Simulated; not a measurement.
# 23Na NMR of the central transition in Na₂PdF₆

Cell: a computed structure from the Materials Project (it need not be an observed phase), ions relaxed with PBE at fixed cell.

Space group P321 (No. 150); a = 9.1836, c = 5.0919 Å, γ = 120.00°.

| site | Wyckoff | site symmetry | x | y | z |
| --- | --- | --- | --- | --- | --- |
| Na1 | 3f | .2. | 0.2968 | 0.0000 | 0.5000 |
| Na4 | 3e | .2. | 0.6309 | 0.0000 | 0.0000 |
| Pd7 | 2d | 3.. | 0.3333 | 0.6667 | 0.4934 |
| Pd9 | 1a | 32. | 0.0000 | 0.0000 | 0.0000 |
| F10 | 6g | 1 | 0.4675 | 0.2478 | 0.2907 |
| F16 | 6g | 1 | 0.1085 | 0.2012 | 0.2104 |
| F22 | 6g | 1 | 0.1357 | 0.5468 | 0.2765 |

One atom of each set is listed.

The numbers come from a DFT calculation (PBE, plane waves and PAW, scalar-relativistic, 420 eV cutoff, Γ-centred 3×3×5 k-points, Fermi–Dirac smearing 0.02 eV).

23Na has I = 3/2 and Q = 104.0 mb (Pyykkö 2018); at 23.5 T its Larmor frequency is ν₀ = 264.8 MHz. Only the quadrupole interaction is simulated: positions count from each site's isotropic chemical shift, and J coupling is left out, as are shift anisotropy and dipolar coupling, which fast spinning averages.

The Na sites: Na1 (3 atoms; 6 F at 2.19–2.29 Å); Na4 (3 atoms; 6 F at 2.26–2.36 Å).

Fitted components of the simulated spectrum:

```
component  |C_Q| (MHz)     η
        A        0.463  0.83
        B        0.786  0.94
```

(1) Which site most likely gives which component?

Results:

(1) By the calculation, A is Na4, B is Na1. Like point charges on the first shell alone (each adding as 1/d³) would give the same order.

Run time: the run behind this (27 atoms in its input) took 2 min of wall time on 2 threads of Arm Neoverse V1, with a peak memory of 1.2 GiB. Launch command: `dft run input.yaml --threads 2 --pin off --max-ram 5120MiB --backend cpu --events-out ev --progress --plain --runs-dir out`. The host was shared, so the time is rough. The program was a development build.
